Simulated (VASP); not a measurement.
TePd:

```xyz
4
Lattice="4.1521 0.0000 0.0000 -2.0760 3.5958 0.0000 0.0000 0.0000 5.6719" Properties=species:S:1:pos:R:3 pbc="T T T"
Te    0.0000    2.3972    1.4180
Te    2.0761    1.1986    4.2539
Pd    0.0000    0.0000    0.0000
Pd    0.0000    0.0000    2.8359
```

```yaml
Program: VASP 6.6.1
Task: relaxation of cell and atoms
Functional: PBE
Potentials_or_basis: VASP PAW PBE potentials, release 64 (Te, Pd)
Cutoff: 600 eV
k_mesh: 6 × 6 × 4
Occupations: gaussian, width 0.05 eV
Spin: no spin polarisation
```

At the start: pressure 4.2 GPa; volume 21.17 Å³/atom.

How do energy, volume and symmetry change on relaxing?

Over 3 steps the energy falls by 10.7 meV/atom and the volume is 22.02 Å³/atom (+4.0 %); space group P6_3/mmc (No. 194, to 0.05 Å).

Step by step:
```tsv
step	energy change (eV)	largest force (eV/Å)	pressure (GPa)	volume (Å³)
1	0.0000	0.0000	4.22	84.68
2	-0.0008	0.0000	-3.52	91.71
3	-0.0427	0.0000	-0.02	88.08
```

Final structure:
```
Te Pd
1.0
     4.20917    0.00000    0.00000
    -2.10459    3.64525    0.00000
     0.00000    0.00000    5.74083
Te Pd
2 2
Direct
  0.33333 0.66667 0.25000
  0.66667 0.33333 0.75000
  0.00000 0.00000 0.00000
  0.00000 0.00000 0.50000
```

The PBE cell relaxation behind this (4 atoms in its input) needed 2 min of wall time on one MPI rank of Intel Xeon Platinum 8488C (Sapphire Rapids). Command: `mpirun -np 1 vasp_std > vasp.out`. The host was shared with other jobs, which can slow a run.
